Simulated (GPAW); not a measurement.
# ZrN (Fm-3m) in GPAW: settings compared

The runs below take ZrN through relaxation of cell and atoms, with PBE+D3(BJ), PBE+D4, PBEsol+D3(BJ).

All numbers are computed with GPAW 26.7.0; they aren't measurements. Logs are shortened: lines on timing, memory, paths and dates and some standing lists are left out, and cuts for length are marked. The log counts tension as positive stress, the text compression.

### 1 The crystal as given

Symmetry: Fm-3m, No. 225, cubic system. The conventional cell has a = 4.600 Å, b = 4.600 Å, c = 4.600 Å, α = 90.00°, β = 90.00°, γ = 90.00°. Zr (site symmetry m-3m) has 6 N at 2.30 Å as nearest neighbours. N (site symmetry m-3m) is surrounded by 6 Zr at 2.30 Å.

### 2 Relaxation of cell and atoms, PBE+D3(BJ), target pressure 10 GPa, at which the enthalpy is minimised

Input file run.py:

```python
from ase import Atoms
from ase.calculators.mixing import SumCalculator
from ase.filters import FrechetCellFilter
from ase.io import write
from ase.optimize import BFGS
from ase.units import GPa
from dftd3.ase import DFTD3
from gpaw import GPAW, PW

atoms = Atoms(['Zr', 'N'],
              cell=[[0.0, 2.3, 2.3],
                    [2.3, 0.0, 2.3],
                    [2.3, 2.3, 0.0]],
              scaled_positions=[[0.5, 0.5, 0.5],
                                [0.0, 0.0, 0.0]],
              pbc=True)

calc = GPAW(mode=PW(800),
            xc='PBE',
            kpts={'size': (10, 10, 10), 'gamma': True},
            occupations={'name': 'fermi-dirac', 'width': 0.05},
            nbands=19,
            convergence={'density': 1e-05, 'forces': 0.0001},
            maxiter=150,
            txt='gpaw.txt')
atoms.calc = SumCalculator([calc, DFTD3(method='pbe', damping='d3bj')])
opt = BFGS(FrechetCellFilter(atoms, scalar_pressure=10 * GPa), trajectory='relax.traj', logfile='-')
done = opt.run(fmax=0.02, steps=100)
calc.write('gs.gpw')
write('result.traj', atoms)
print('Converged:', done)
print('Cell:', atoms.cell.cellpar().round(4))
print('Volume:', round(atoms.get_volume(), 4))
print(atoms.get_scaled_positions().round(5))
```

Potentials or basis: GPAW PAW data sets (gpaw-data 1.2.1), pw.

On the command line:

```
> OMP_NUM_THREADS=1 python run.py
```

gpaw.txt:

```text
__  _  _
 | _ |_)|_||  |
 |__||  | ||/\| - 26.7.0

Input parameters:
  mode=PW(ecut=800.0),
  convergence={'density': 1e-05, 'forces': 0.0001},
  kpts=MonkhorstPack(size=(10, 10, 10), gamma=True),
  maxiter=150,
  nbands=19,
  occupations=Occupations(name='fermi-dirac', width=0.05),
  xc=XC(name='PBE')

Diagonalizing LCAO Hamiltonian
Converting LCAO to pw mode

              Zr

       N

Atoms  # Å, Bohr magnetons
|   | symbol |        x |        y |        z |    initial magnetic moments |
|---|--------|----------|----------|----------|-----------------------------|
| 0 |     Zr | 2.300000 | 2.300000 | 2.300000 | ( 0.0000,  0.0000,  0.0000) |
| 1 |      N | 0.000000 | 0.000000 | 0.000000 | ( 0.0000,  0.0000,  0.0000) |

Unit cell  # Å
| periodic |        x |        y |        z |  lengths |    angles |
|----------|----------|----------|----------|----------|-----------|
|      yes | 0.000000 | 2.300000 | 2.300000 | 3.252691 | 60.000000 |
|      yes | 2.300000 | 0.000000 | 2.300000 | 3.252691 | 60.000000 |
|      yes | 2.300000 | 2.300000 | 0.000000 | 3.252691 | 60.000000 |

Number of symmetries: 48
Symmetry operations  # r_c * U_cc + t_c -> r_c
|    | kind |            matrix            |
|----|------|------------------------------|
|  0 |  σ   |  1, 0, 0,  1, 0,-1,  1,-1, 0 |
|  1 |  C2  |  1, 0, 0,  1,-1, 0,  1, 0,-1 |
|  2 |  E   |  1, 0, 0,  0, 1, 0,  0, 0, 1 |
|  3 |  σ   |  1, 0, 0,  0, 0, 1,  0, 1, 0 |
|  4 |  C4  |  1, 0,-1,  1, 0, 0,  1,-1, 0 |
|  5 |  S6  |  1, 0,-1,  1,-1, 0,  1, 0, 0 |
|  6 |  σ   |  1, 0,-1,  0, 1,-1,  0, 0,-1 |
|  7 |  C3  |  1, 0,-1,  0, 0,-1,  0, 1,-1 |
|  8 |  S6  |  1,-1, 0,  1, 0, 0,  1, 0,-1 |
|  9 |  C4  |  1,-1, 0,  1, 0,-1,  1, 0, 0 |
| 10 |  C3  |  1,-1, 0,  0,-1, 1,  0,-1, 0 |
| 11 |  σ   |  1,-1, 0,  0,-1, 0,  0,-1, 1 |
| 12 |  σ   |  0, 1, 0,  1, 0, 0,  0, 0, 1 |
| 13 |  C4  |  0, 1, 0,  0, 1,-1, -1, 1, 0 |
[... 226 lines left out ...]
Stress tensor  # eV/Ang^3
|         x |         y |         z |
|-----------|-----------|-----------|
|  0.017570 |  0.000000 | -0.000000 |
|  0.000000 |  0.017570 | -0.000000 |
| -0.000000 | -0.000000 |  0.017570 |

Forces  # eV/Ang
|       x |        y |       z |
|---------|----------|---------|
| 0.00000 |  0.00000 | 0.00000 |  # Zr   0
| 0.00000 | -0.00000 | 0.00000 |  # N    1

Interpolating wave functions to new cell

              Zr

       N

Atoms  # Å, Bohr magnetons
|   | symbol |        x |        y |        z |    initial magnetic moments |
|---|--------|----------|----------|----------|-----------------------------|
| 0 |     Zr | 2.276900 | 2.276900 | 2.276900 | ( 0.0000,  0.0000,  0.0000) |
| 1 |      N | 0.000000 | 0.000000 | 0.000000 | ( 0.0000,  0.0000,  0.0000) |

Unit cell  # Å
| periodic |        x |         y |        z |  lengths |    angles |
|----------|----------|-----------|----------|----------|-----------|
|      yes | 0.000000 |  2.276900 | 2.276900 | 3.220023 | 60.000000 |
|      yes | 2.276900 | -0.000000 | 2.276900 | 3.220023 | 60.000000 |
|      yes | 2.276900 |  2.276900 | 0.000000 | 3.220023 | 60.000000 |

Number of symmetries: 48
Symmetry operations  # r_c * U_cc + t_c -> r_c
|    | kind |            matrix            |
|----|------|------------------------------|
|  0 |  σ   |  1, 0, 0,  1, 0,-1,  1,-1, 0 |
|  1 |  C2  |  1, 0, 0,  1,-1, 0,  1, 0,-1 |
|  2 |  E   |  1, 0, 0,  0, 1, 0,  0, 0, 1 |
|  3 |  σ   |  1, 0, 0,  0, 0, 1,  0, 1, 0 |
|  4 |  C4  |  1, 0,-1,  1, 0, 0,  1,-1, 0 |
|  5 |  S6  |  1, 0,-1,  1,-1, 0,  1, 0, 0 |
|  6 |  σ   |  1, 0,-1,  0, 1,-1,  0, 0,-1 |
|  7 |  C3  |  1, 0,-1,  0, 0,-1,  0, 1,-1 |
|  8 |  S6  |  1,-1, 0,  1, 0, 0,  1, 0,-1 |
|  9 |  C4  |  1,-1, 0,  1, 0,-1,  1, 0, 0 |
| 10 |  C3  |  1,-1, 0,  0,-1, 1,  0,-1, 0 |
| 11 |  σ   |  1,-1, 0,  0,-1, 0,  0,-1, 1 |
| 12 |  σ   |  0, 1, 0,  1, 0, 0,  0, 0, 1 |
| 13 |  C4  |  0, 1, 0,  0, 1,-1, -1, 1, 0 |
[... 240 lines left out ...]
              Zr

       N

Atoms  # Å, Bohr magnetons
|   | symbol |        x |         y |         z |    initial magnetic moments |
|---|--------|----------|-----------|-----------|-----------------------------|
| 0 |     Zr | 2.244691 |  2.244691 |  2.244691 | ( 0.0000,  0.0000,  0.0000) |
| 1 |      N | 0.000000 | -0.000000 | -0.000000 | ( 0.0000,  0.0000,  0.0000) |

Unit cell  # Å
| periodic |         x |         y |         z |  lengths |    angles |
|----------|-----------|-----------|-----------|----------|-----------|
|      yes | -0.000000 |  2.244691 |  2.244691 | 3.174472 | 60.000000 |
|      yes |  2.244691 | -0.000000 |  2.244691 | 3.174472 | 60.000000 |
|      yes |  2.244691 |  2.244691 | -0.000000 | 3.174472 | 60.000000 |

Number of symmetries: 48
Symmetry operations  # r_c * U_cc + t_c -> r_c
|    | kind |            matrix            |
|----|------|------------------------------|
|  0 |  σ   |  1, 0, 0,  1, 0,-1,  1,-1, 0 |
|  1 |  C2  |  1, 0, 0,  1,-1, 0,  1, 0,-1 |
|  2 |  E   |  1, 0, 0,  0, 1, 0,  0, 0, 1 |
|  3 |  σ   |  1, 0, 0,  0, 0, 1,  0, 1, 0 |
|  4 |  C4  |  1, 0,-1,  1, 0, 0,  1,-1, 0 |
|  5 |  S6  |  1, 0,-1,  1,-1, 0,  1, 0, 0 |
|  6 |  σ   |  1, 0,-1,  0, 1,-1,  0, 0,-1 |
|  7 |  C3  |  1, 0,-1,  0, 0,-1,  0, 1,-1 |
|  8 |  S6  |  1,-1, 0,  1, 0, 0,  1, 0,-1 |
|  9 |  C4  |  1,-1, 0,  1, 0,-1,  1, 0, 0 |
| 10 |  C3  |  1,-1, 0,  0,-1, 1,  0,-1, 0 |
| 11 |  σ   |  1,-1, 0,  0,-1, 0,  0,-1, 1 |
| 12 |  σ   |  0, 1, 0,  1, 0, 0,  0, 0, 1 |
| 13 |  C4  |  0, 1, 0,  0, 1,-1, -1, 1, 0 |
[... 240 lines left out ...]
              Zr

       N

Atoms  # Å, Bohr magnetons
|   | symbol |         x |         y |         z |    initial magnetic moments |
|---|--------|-----------|-----------|-----------|-----------------------------|
| 0 |     Zr |  2.247123 |  2.247123 |  2.247123 | ( 0.0000,  0.0000,  0.0000) |
| 1 |      N | -0.000000 | -0.000000 | -0.000000 | ( 0.0000,  0.0000,  0.0000) |

Unit cell  # Å
| periodic |         x |        y |        z |  lengths |    angles |
|----------|-----------|----------|----------|----------|-----------|
|      yes | -0.000000 | 2.247123 | 2.247123 | 3.177912 | 60.000000 |
|      yes |  2.247123 | 0.000000 | 2.247123 | 3.177912 | 60.000000 |
|      yes |  2.247123 | 2.247123 | 0.000000 | 3.177912 | 60.000000 |

Number of symmetries: 48
Symmetry operations  # r_c * U_cc + t_c -> r_c
|    | kind |            matrix            |
|----|------|------------------------------|
|  0 |  σ   |  1, 0, 0,  1, 0,-1,  1,-1, 0 |
|  1 |  C2  |  1, 0, 0,  1,-1, 0,  1, 0,-1 |
|  2 |  E   |  1, 0, 0,  0, 1, 0,  0, 0, 1 |
|  3 |  σ   |  1, 0, 0,  0, 0, 1,  0, 1, 0 |
|  4 |  C4  |  1, 0,-1,  1, 0, 0,  1,-1, 0 |
|  5 |  S6  |  1, 0,-1,  1,-1, 0,  1, 0, 0 |
|  6 |  σ   |  1, 0,-1,  0, 1,-1,  0, 0,-1 |
|  7 |  C3  |  1, 0,-1,  0, 0,-1,  0, 1,-1 |
|  8 |  S6  |  1,-1, 0,  1, 0, 0,  1, 0,-1 |
|  9 |  C4  |  1,-1, 0,  1, 0,-1,  1, 0, 0 |
| 10 |  C3  |  1,-1, 0,  0,-1, 1,  0,-1, 0 |
| 11 |  σ   |  1,-1, 0,  0,-1, 0,  0,-1, 1 |
| 12 |  σ   |  0, 1, 0,  1, 0, 0,  0, 0, 1 |
| 13 |  C4  |  0, 1, 0,  0, 1,-1, -1, 1, 0 |
[... 230 lines left out ...]
Forces  # eV/Ang
|       x |        y |        z |
|---------|----------|----------|
| 0.00000 | -0.00000 |  0.00000 |  # Zr   0
| 0.00000 | -0.00000 | -0.00000 |  # N    1

# Writing to gs.gpw (mode='')
```

stdout:

```text
Step          Energy          fmax
BFGS:    0      -18.699352        1.413174
BFGS:    1      -18.765052        0.827147
BFGS:    2      -18.794493        0.068052
BFGS:    3      -18.794984        0.002818
Converged: True
Cell: [ 3.1779  3.1779  3.1779 60.     60.     60.    ]
Volume: 22.694
[[0.5 0.5 0.5]
 [0.  0.  0. ]]
```

Run time: 80 s. Hardware: 1 thread of Arm Neoverse V2, shared host; peak memory 0.24 GiB.

What came out:

- Free energy: -20.2144 eV
- Relaxed volume: 11.35 Å³/atom
- Relaxed cell: a = 3.178 Å, b = 3.178 Å, c = 3.178 Å, α = 60.00°, β = 60.00°, γ = 60.00°
- Space group after relaxing (to 0.05 Å): Fm-3m (No. 225)
- Energy change on relaxing (the enthalpy is what falls): +3.4 meV/atom
- Ionic steps: 4
- Pressure after relaxing: 10.0 GPa
- Band gap on the k mesh: none (metal or under the smearing width)
- Dispersion energy per atom: -0.453 eV

The path:
| step | energy change (eV) | largest force (eV/Å) | pressure (GPa) | volume (Å³) |
| --- | --- | --- | --- | --- |
| 1 | 0.0000 | 0.0000 | -8.61 | 24.33 |
| 2 | -0.0204 | 0.0000 | -1.23 | 23.61 |
| 3 | 0.0118 | 0.0000 | 10.96 | 22.62 |
| 4 | 0.0067 | 0.0000 | 9.96 | 22.69 |

Final structure:
```cif
data_structure
_symmetry_space_group_name_H-M 'P 1'
_symmetry_Int_Tables_number 1
_cell_length_a 3.1779
_cell_length_b 3.1779
_cell_length_c 3.1779
_cell_angle_alpha 60.000
_cell_angle_beta 60.000
_cell_angle_gamma 60.000
_cell_volume 22.69
loop_
_atom_site_label
_atom_site_type_symbol
_atom_site_fract_x
_atom_site_fract_y
_atom_site_fract_z
_atom_site_occupancy
Zr1 Zr 0.50000 0.50000 0.50000 1
N1 N 0.00000 0.00000 0.00000 1
```

Caveat: the real-space grid changes only in steps as the cell moves; pairwise dispersion overbinds metals, which lowers pressure and volume.

### 3 Relaxation of cell and atoms, PBE+D4, target pressure -1 GPa, at which the enthalpy is minimised

Input file run.py:

```python
from ase.calculators.mixing import SumCalculator
from ase.filters import FrechetCellFilter
from ase.io import read, write
from ase.optimize import BFGS
from ase.units import GPa
from dftd4.ase import DFTD4
from gpaw import GPAW, PW

atoms = read('POSCAR')

calc = GPAW(mode=PW(800),
            xc='PBE',
            kpts={'size': (10, 10, 10), 'gamma': True},
            occupations={'name': 'fermi-dirac', 'width': 0.05},
            nbands=19,
            convergence={'density': 1e-05, 'forces': 0.0001},
            maxiter=150,
            txt='gpaw.txt')
atoms.calc = SumCalculator([calc, DFTD4(method='pbe')])
opt = BFGS(FrechetCellFilter(atoms, scalar_pressure=-1 * GPa), trajectory='relax.traj', logfile='-')
done = opt.run(fmax=0.05, steps=60)
calc.write('gs.gpw')
write('result.traj', atoms)
print('Converged:', done)
print('Cell:', atoms.cell.cellpar().round(4))
print('Volume:', round(atoms.get_volume(), 4))
print(atoms.get_scaled_positions().round(5))
```

Input file POSCAR:

```
ZrN
1.0
    0.0000000000      2.3000000000      2.3000000000
    2.3000000000      0.0000000000      2.3000000000
    2.3000000000      2.3000000000      0.0000000000
Zr N
1 1
Direct
    0.5000000000      0.5000000000      0.5000000000
    0.0000000000      0.0000000000      0.0000000000
```

Potentials or basis: GPAW PAW data sets (gpaw-data 1.2.1), pw.

On the command line:

```
> OMP_NUM_THREADS=1 python run.py
```

It took 2.2 min on 1 thread of Arm Neoverse V2, shared host; peak memory 0.27 GiB.

It converged, with:

| Item | Value |
| --- | --- |
| Free energy | -19.9505 eV |
| Relaxed volume | 11.85 Å³/atom |
| Relaxed cell | a = 3.224 Å, b = 3.224 Å, c = 3.224 Å, α = 60.00°, β = 60.00°, γ = 60.00° |
| Space group after relaxing (to 0.05 Å) | Fm-3m (No. 225) |
| Energy change on relaxing (the enthalpy is what falls) | -7.2 meV/atom |
| Ionic steps | 3 |
| Pressure after relaxing | -0.9 GPa |
| Band gap on the k mesh | none (metal or under the smearing width) |
| Dispersion energy per atom | -0.288 eV |

The path:
```tsv
step	energy change (eV)	largest force (eV/Å)	pressure (GPa)	volume (Å³)
1	0.0000	0.0000	-7.29	24.33
2	-0.0087	0.0000	-4.89	24.09
3	-0.0144	0.0000	-0.89	23.70
```

Final structure:
```
Zr N
1.0
     0.00000    2.27981    2.27981
     2.27981    0.00000    2.27981
     2.27981    2.27981    0.00000
Zr N
1 1
Direct
  0.50000 0.50000 0.50000
  0.00000 0.00000 0.00000
```

Levels at points of the mesh, in eV from the Fermi level:
```csv
k point,band 5,band 6,band 7,band 8,band 9,band 10,band 11,band 12
"(0.00, 0.00, 0.00)",-16.39,-2.73,-2.73,-2.73,-0.44,-0.44,-0.44,1.59
"(0.50, 0.00, 0.00)",-14.11,-7.77,-5.80,-5.80,3.05,3.12,3.12,4.80
"(0.50, 0.50, 0.00)",-15.84,-4.60,-3.57,-3.22,-3.22,3.41,4.61,4.61
"(0.50, 0.50, 0.50)",-14.11,-7.77,-5.80,-5.80,3.05,3.12,3.12,4.80
```

Caveat: the real-space grid changes only in steps as the cell moves; pairwise dispersion overbinds metals, which lowers pressure and volume.

[end of part 1 of 2]
